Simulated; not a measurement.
EuAl4:

```
Eu Al
1.0
    -2.16794    2.16794    5.59596
     2.16794   -2.16794    5.59596
     2.16794    2.16794   -5.59596
Eu Al
1 4
Direct
  0.00000 0.00000 0.00000
  0.38578 0.38578 0.00000
  0.61422 0.61422 0.00000
  0.25000 0.75000 0.50000
  0.75000 0.25000 0.50000
```

The cell is a database's computed one.

Base run:

- Program: an electronic-structure code
- Functional: LDA
- Potentials or basis: built-in PAW
- Cutoff: 420 eV (not typed: the program's choice for these potentials)
- k mesh: 9 × 9 × 9
- Occupations: fermi-dirac, width 0.05 eV
- Spin: collinear spin, ferromagnetic start
- Starting moments: [7.0, 0.0, 0.0, 0.0, 0.0] μB

Its results: band gap on the k mesh none (metal or under the smearing width); pressure -3.4 GPa; net moment 6.94 μB per cell; site moments Eu +6.76; Al -0.01 μB; largest force 0.122 eV/Å.

The run is repeated on the same cell with these changes: functional from LDA to r2SCAN; cutoff from 420 eV (not typed: the program's choice for these potentials) to 500 eV (not typed: the program's choice for these potentials). What comes out?

Band gap on the k mesh none (metal or under the smearing width); pressure -0.1 GPa; net moment 7.05 μB per cell; site moments Eu +6.86; Al -0.02, -0.03 μB; largest force 0.043 eV/Å.

Caveats: spin-orbit coupling is left out, which moves the levels of the heavy elements; without U or exact exchange the f levels are misplaced, which can close gaps and shift moments and volumes; the PAW data sets come from PBE, with cores solved anew for the run's functional, which leaves a small shift of forces and pressure; the magnetic or orbital state may not be the lowest (some runs).

Of two timed runs behind this (inputs of 5 atoms), the shorter took 53 s of wall time and the longer 2 min, on 2 threads of Arm Neoverse V2. Launch command: `dft run input.yaml --threads 2 --pin off --max-ram 5632MiB --backend cpu --events-out ev --progress --plain --runs-dir out`. The hosts were shared, so the times are rough. The program was a development build.
